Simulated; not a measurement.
# Carriers in SrO (Fm-3m)

```xyz
2
Lattice="0.0000 2.5803 2.5803 2.5803 0.0000 2.5803 2.5803 2.5803 0.0000" Properties=species:S:1:pos:R:3 pbc="T T T"
Sr    2.5803    2.5803    2.5803
O     0.0000    0.0000    0.0000
```

Level of theory, where no other is named: r²SCAN, all-electron LAPW, scalar-relativistic. k mesh 8×8×8, fixed occupations, basis error target 1 meV/atom. The cell was relaxed by PAW under this functional.

Extrema are searched on a 14×14×14 mesh and refined by Newton steps; masses come from band slopes 0.005 Å⁻¹ away, 1/m* = (1/ħ²) d²E/dk², negative for holes (the finite step makes the lightest masses up to about 3 % heavy). k is in units of the reciprocal vectors.

Question: Where are the band edges, and is the gap direct?

Answer: The valence maximum lies at Gamma (0.000, 0.000, 0.000) and the conduction minimum at X (0.000, -0.500, -0.500), so the generalised Kohn-Sham gap of 3.798 eV is indirect; the least direct gap on the mesh is 3.879 eV. A further conduction extremum at Gamma (0.000, 0.000, 0.000) lies 0.788 eV from the edge (1 equivalent point). A further valence extremum at X (0.000, -0.500, -0.500) lies 0.081 eV from the edge (3 equivalent points).

Question: What are the electron masses at the edge?

Answer: The principal masses are 0.401, 0.401, 1.19 mₑ. One valley has a density-of-states mass (m₁m₂m₃)^(1/3) = 0.577; 3 valleys give N^(2/3) times that, 1.2; the direction-averaged conductivity mass 3/Σ(1/mᵢ) is 0.515 mₑ.

Question: Several bands lie at or near the hole edge, or its surface isn't an ellipsoid. What are the masses by direction?

Answer: 

```
direction  branch from the edge  its level at the point (eV from the edge)   m*/mₑ
      100                     1                                      0.000   -4.34
      100                     2                                      0.000   -4.34
      100                     3                                      0.000  -0.344
      110                     1                                      0.000   -4.34
      110                     2                                      0.000  -0.979
      110                     3                                      0.000  -0.473
      111                     1                                      0.000   -1.32
      111                     2                                      0.000   -1.32
      111                     3                                      0.000  -0.541
     11-2                     1                                      0.000   -2.02
     11-2                     2                                      0.000   -1.51
     11-2                     3                                      0.000  -0.453
```

Question: Along the Cartesian direction 100 the conduction slope is 0.03199 eV·Å one step out. What is it four steps out, and what does that say?

Answer: 0.1279 eV·Å, 3.999 times the first; a parabola would give 4, so the band is nearly parabolic here.

Question: What electronic dielectric constant and refractive index follow from the same bands (independent particles)?

Answer: ε∞ = (3.56, 3.56, 3.56), so n ≈ √ε∞ = 1.89 (mean over directions) well under the gap and the normal reflectivity is ((n − 1)/(n + 1))² = 0.095. Local fields, left out here, lower ε∞ by several per cent.

Question: What gap does PAW give in the same cell?

Answer: 3.800 eV, 2 meV from the LAPW value.

Question: Cells strained by ±0.5 % (all lengths, zz alone, equal engineering shears γ in yz, zx, xy; ions relaxed) give deformation potentials. How do the edge levels move, in eV per unit strain against the centre of the top valence set?

Answer: 

| point | k | side | bands | level (eV) | d/dlnV | d/dε_zz | d/dγ | split/ε_zz | split/γ |
| --- | --- | --- | --- | --- | --- | --- | --- | --- | --- |
| Gamma | 0.00 0.00 0.00 | valence | 3 | 0.000 | 0.00 | 0.00 | 0.00* | 3.35 | 3.25 |
| Gamma | 0.00 0.00 0.00 | conduction | 1 | 4.586 | -7.49 | -7.48 | 0.00* | – | – |
| X | 0.00 -0.50 -0.50 | valence | 2 | -0.081 | -0.71 | -1.34 | 0.00* | 4.24 | 2.45 |
| X | 0.00 -0.50 -0.50 | conduction | 1 | 3.798 | 0.36 | -0.94 | 0.00* | – | – |
| X | -0.50 -0.50 0.00 | valence | 2 | -0.081 | -0.71 | 0.57 | 0.00* | 0.00 | 2.45 |
| X | -0.50 -0.50 0.00 | conduction | 1 | 3.798 | 0.36 | 2.97 | 0.00* | – | – |
| L | -0.50 0.00 0.00 | valence | 2 | -1.081 | 1.85 | 1.86 | -1.47 | 0.26 | 6.60 |
| L | -0.50 0.00 0.00 | conduction | 1 | 7.104 | -4.55 | -4.55 | 1.23 | – | – |
| L | -0.50 -0.50 -0.50 | valence | 2 | -1.081 | 1.85 | 1.86 | 4.40 | 0.26 | 0.00 |
| L | -0.50 -0.50 -0.50 | conduction | 1 | 7.104 | -4.55 | -4.55 | -3.71 | – | – |

For the triplet at Γ the single level moves against the pair by 3bε_zz and by 3√3 d (γ/2), so b = -1.12 eV and d = -1.25 eV.

Sets with another level within 0.15 eV are left out, since it mixes in under strain; the reference set stays in any case. Entries marked * vanish by symmetry to first order; what they show is the residue of the finite step. These cells use a basis error target of 0.5 meV/atom.

Keep in mind: no spin-orbit coupling on heavy atoms; semilocal gaps are low, and what follows the gap (onsets, screening, light masses) shifts with it; without spin-orbit coupling, bands that meet at the valence top are not the light and heavy holes of experiment; the frozen-core PAW files of the compared runs were fitted under PBE, their cores solved anew for this functional.

Cost: 12 timed runs behind this (inputs of 2 atoms) took 3.1 to 42 s of wall time each (median 10 s), on one thread of Intel Xeon 6975P-C (Granite Rapids). Of these: r2SCAN band structure, 42 s. Launch command: `dft run input.yaml --threads 1 --pin off --max-ram 3072MiB --backend cpu --events-out ev --progress --plain --runs-dir out`. The hosts were shared, and the program was a development build.
